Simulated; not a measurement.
## La$_{3}$S$_{4}$: the relaxed cell by functional

The starting cell is an entry of the Crystallography Open Database (1969):

```yaml
crystal:
  lattice:
    - [-4.36500, 4.36500, 4.36500]
    - [4.36500, -4.36500, 4.36500]
    - [4.36500, 4.36500, -4.36500]
  atoms:
    - { symbol: La, position: [0.25000, 0.62500, 0.37500] }
    - { symbol: La, position: [0.37500, 0.25000, 0.62500] }
    - { symbol: La, position: [0.75000, 0.87500, 0.12500] }
    - { symbol: La, position: [0.12500, 0.75000, 0.87500] }
    - { symbol: La, position: [0.62500, 0.37500, 0.25000] }
    - { symbol: La, position: [0.87500, 0.12500, 0.75000] }
    - { symbol: S, position: [0.15000, 0.15000, 0.15000] }
    - { symbol: S, position: [0.85000, 0.50000, 0.00000] }
    - { symbol: S, position: [0.50000, 0.00000, 0.35000] }
    - { symbol: S, position: [0.00000, 0.85000, 0.50000] }
    - { symbol: S, position: [0.35000, 0.50000, 0.00000] }
    - { symbol: S, position: [0.65000, 0.65000, 0.65000] }
    - { symbol: S, position: [0.00000, 0.35000, 0.50000] }
    - { symbol: S, position: [0.50000, 0.00000, 0.85000] }
```

Atoms and cell were relaxed at zero pressure with plane-wave PAW DFT (one set of PAW datasets, made under PBE, for all functionals; 420 eV, r2SCAN 500 eV; 5×5×5 Γ-centred mesh, fermi-dirac occupations of width 0.100 eV; no spin polarisation, no spin-orbit coupling, no dispersion correction), keeping the symmetry (I-43d, No. 220).

**Question.** How do the functionals compare with each other and with the entry?

**Answer.** The relaxed conventional cells:

```csv
functional,a (Å),volume (Å³/atom),formation energy (eV/atom)
LDA,8.551,22.33,-2.294
PBEsol,8.614,22.83,-2.243
PBE,8.750,23.93,-2.177
r2SCAN,8.762,24.03,-2.470
the entry,8.730,23.76,–
```

LDA gives the smallest volume and r2SCAN the largest, 7.6 % more. Against the entry's volume: LDA -6.0 %, PBEsol -3.9 %, PBE +0.7 %, r2SCAN +1.1 %; PBE and r2SCAN come about as near. The formation energies span 0.29 eV an atom, lowest under r2SCAN.

Caveats: each relaxation keeps the start's symmetry, so a distorted cell may lie lower; computed cells are at 0 K with fixed nuclei, while the entry holds thermal expansion, often some tenths of a per cent in volume and more in soft crystals; formation energies are at zero smearing against the elements' usual phases under the same functional, gases as free molecules, uncorrected.

Run times: 5 timed runs behind this (inputs of 14 atoms) took 25 to 74 s of wall time each (median 42 s), on 4 threads of Intel Xeon Platinum 8488C (Sapphire Rapids). Launch command: `dft run input.yaml --threads 4 --pin off --max-ram 10240MiB --backend cpu --events-out ev --progress --plain --runs-dir out`. The hosts were shared, and the program was a development build.
